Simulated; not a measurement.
# MgO: Li on a Mg site

Method: DFT LDA, scalar-relativistic, plane waves, PAW. Settings: 420 eV cutoff, 2×2×2 k-mesh, shifted by half a step, Gaussian smearing of 0.01 eV, collinear spin in charge 0 alone.

Host crystal, relaxed:

```
CELL_PARAMETERS angstrom
0.00000 2.07958 2.07958
2.07958 0.00000 2.07958
2.07958 2.07958 0.00000
ATOMIC_POSITIONS crystal
Mg 0.00000 0.00000 0.00000
O 0.50000 0.50000 0.50000
```

Supercell of 32 atoms, rows in host cell vectors: -1 3 -1; -1 -1 -1; -1 -1 3. Atoms relax at the host's cell from a start displaced at random by 0.06 Å near the defect, so other minima may exist. The cell is small, so energies carry finite-size errors of tenths of an eV. The host's Kohn–Sham gap is 5.03 eV. Charged cells are corrected for image charges with the computed static dielectric tensor (mean 9.8) and aligned with the host's potential at far atoms (alignment terms reach 0.29 eV; the program doubts the alignment in some charges, where it is up to 0.29 eV). No band-filling term is added, and the Fermi level counts from the host's valence band top.

Defect: Li on a Mg site at (0.000, 0.000, 0.000) of the host cell.

(1) Does the neutral defect carry a moment, and how do its surroundings relax?

(2) Charges 0, -1 were computed. Which is stable where in the gap?

## Answers

(1) It changes the cell's moment by 1.00 μB. The nearest neighbours before are 6 O at 2.08 Å; after relaxation the atoms near the site are 6 O at 2.12 Å; the largest move is 0.04 Å.

(2) Among the charges computed the stable one is 0 at the valence band top, changing to -1 at 0.05 eV. In charge 0 the cell has partly filled bands: a level of the defect may be part filled, the carrier may sit in the host's bands, or levels may cross between the k points, so transitions that involve it are doubtful. Without the alignment that the program doubts, the level (0/-1) would lie at -0.23 eV, outside the gap, so these runs don't decide whether the defect changes charge there. Levels between neighbouring charges: (0/-1) 0.05 eV.

Cost: 3 runs of about 20 core-minutes in all, on AMD EPYC (Zen 3) (shared hosts).